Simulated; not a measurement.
# Structure relaxation of Nb2C

These are results of DFT PBE, scalar-relativistic, plane waves, PAW, not measurements.

The start is a database structure of Nb2C, space group Pnma (No. 62).

Input of the last, converged step (default PAW datasets):

```yaml
crystal:
  lattice:
    - [11.03561018, 0.0, 0.0]
    - [0.0, 3.10629662, 0.0]
    - [0.0, 0.0, 4.9922501]
  atoms:
    - { symbol: Nb, position: [0.29697368, 0.75, 0.73353342] }
    - { symbol: Nb, position: [0.70302632, 0.25, 0.26646658] }
    - { symbol: Nb, position: [0.5462847, 0.25, 0.75361555] }
    - { symbol: Nb, position: [0.79697368, 0.75, 0.76646658] }
    - { symbol: Nb, position: [0.0462847, 0.25, 0.74638445] }
    - { symbol: Nb, position: [0.4537153, 0.75, 0.24638445] }
    - { symbol: Nb, position: [0.9537153, 0.75, 0.25361555] }
    - { symbol: Nb, position: [0.20302632, 0.25, 0.23353342] }
    - { symbol: C, position: [0.37553962, 0.25, 0.98958535] }
    - { symbol: C, position: [0.62446038, 0.75, 0.01041465] }
    - { symbol: C, position: [0.87553962, 0.25, 0.51041465] }
    - { symbol: C, position: [0.12446038, 0.75, 0.48958535] }
basis:
  ecutwfc: 420
kpoints:
  mp_grid: { grid: [4, 12, 8] }
hamiltonian:
  xc: pbe
scf:
  occupations: { method: gaussian, width: 0.1 }
output:
  forces: true
  stress: true
  eigenvalues: true
relax:
  adjacent_minimum: "off"
  f_tol: 0.01
  max_steps: 80
  cell: { stress_tol: 0.05 }
```

Launched as:

```bash
dft run input.yaml --threads 1 --pin off --max-ram 2560MiB --backend cpu --events-out ev --progress --plain --runs-dir out
```

The run took 7.2 min on 1 thread of AMD EPYC 7R43 64-Core Processor (Zen 3), on a shared host, peak memory 1.1 GiB.

End of the output:

```
SCF converged after 4 iterations
Free energy (F): -37428.265802 eV
Harris-Foulkes:  -37428.265802 eV  (|F-HF|=1.46e-11)
Internal energy: -37428.250487 eV  (E = F + TS)
E sigma→0 (E₀):  -37428.258144 eV
Entropy (-TS):   -0.015315 eV (-1.276 meV/atom)
Fermi energy:    16.910515 eV
--- Per-component energies (eV) ---
  E_band       = -538.508567
  E_kinetic    = 3507.723164
  E_local      = -6028.629715  (includes V_loc(G=0)·N_el)
  E_nonlocal   = 1049.388768
  E_hartree    = 1879.369379
  E_xc         = -1600.959269
  E_vxc        = -1947.721707  (∫ρ·V_xc dr)
  E_paw        = -24977.216338  (= ΣΔE_a)
  E_vpaw       = -878.007746  (= ΣTr[D̂ρ^β])
  E_aug_tail   = 0.000071  (compensation charges beyond the density's cutoff)
  E_ewald      = -11257.926547
  E_smearing   = -0.015315  (= −TS)
  E_closure    = 0.000000  (closes the sum)
  Σ components = -37428.265802   (vs F -37428.265802, Δ=0.00e0)
--- Forces (eV/Å), atoms counted from 1 ---
  atom   1  Nb     0.00122276     0.00000000     0.00024857
  atom   2  Nb    -0.00122276     0.00000000    -0.00024857
  atom   3  Nb    -0.00230107     0.00000000     0.00124802
  atom   4  Nb     0.00122276     0.00000000    -0.00024857
  atom   5  Nb    -0.00230107     0.00000000    -0.00124802
  atom   6  Nb     0.00230107     0.00000000    -0.00124802
  atom   7  Nb     0.00230107     0.00000000     0.00124802
  atom   8  Nb    -0.00122276     0.00000000     0.00024857
  atom   9  C      0.00389394     0.00000000    -0.00232108
  atom  10  C     -0.00389394     0.00000000     0.00232108
  atom  11  C      0.00389394     0.00000000     0.00232108
  atom  12  C     -0.00389394     0.00000000    -0.00232108
  max |Σ_I F_I| component: 1.73e-18 eV/Å
--- Stress (GPa, compression-positive) ---
       -0.024925       0.000000       0.000000
        0.000000       0.006785       0.000000
        0.000000       0.000000      -0.010939
  P = ⅓ Tr σ = -0.0097 GPa (-0.097 kbar)
--- Relaxed structure (5 steps of the walk, 5 accepted, 1 SCFs on fresh bases) ---
  F+E_penalty+E_count = -37428.26580161 eV   max|allowed force component| = 3.894e-3 eV/Å   (the final SCF, on the basis selected at the relaxed cell)
  cell:  # Å, volume = 169.5631 Å³
    - [10.964846, 0.0, 0.0]
    - [0.0, 3.099946, 0.0]
    - [0.0, 0.0, 4.988555]
  atoms:
    - { symbol: Nb, position: [0.296127, 0.75, 0.736900] }
    - { symbol: Nb, position: [0.703873, 0.25, 0.263100] }
    - { symbol: Nb, position: [0.545185, 0.25, 0.754620] }
    - { symbol: Nb, position: [0.796127, 0.75, 0.763100] }
    - { symbol: Nb, position: [0.045185, 0.25, 0.745380] }
    - { symbol: Nb, position: [0.454815, 0.75, 0.245380] }
    - { symbol: Nb, position: [0.954815, 0.75, 0.254620] }
    - { symbol: Nb, position: [0.203873, 0.25, 0.236900] }
    - { symbol: C, position: [0.375169, 0.25, 0.991727] }
    - { symbol: C, position: [0.624831, 0.75, 0.008273] }
    - { symbol: C, position: [0.875169, 0.25, 0.508273] }
    - { symbol: C, position: [0.124831, 0.75, 0.491727] }
```

Absolute energies hang on the potentials; compare differences alone.

The result has space group Pnma (No. 62). Nb on Wyckoff site c (4 atoms of the primitive cell) is coordinated by 3 C at 2.18–2.24 Å; Nb on Wyckoff site c (4 atoms of the primitive cell) has 3 C at 2.18–2.21 Å; around C lie 6 Nb at 2.18–2.24 Å.

Against the elements it lies at -0.52 eV/atom. The zero of energy is the elements' standard structures at the same level; no fitted shifts are applied.

For metals, differences of a few meV/atom aren't resolved.

A structure relaxed within its symmetry needn't be a true minimum.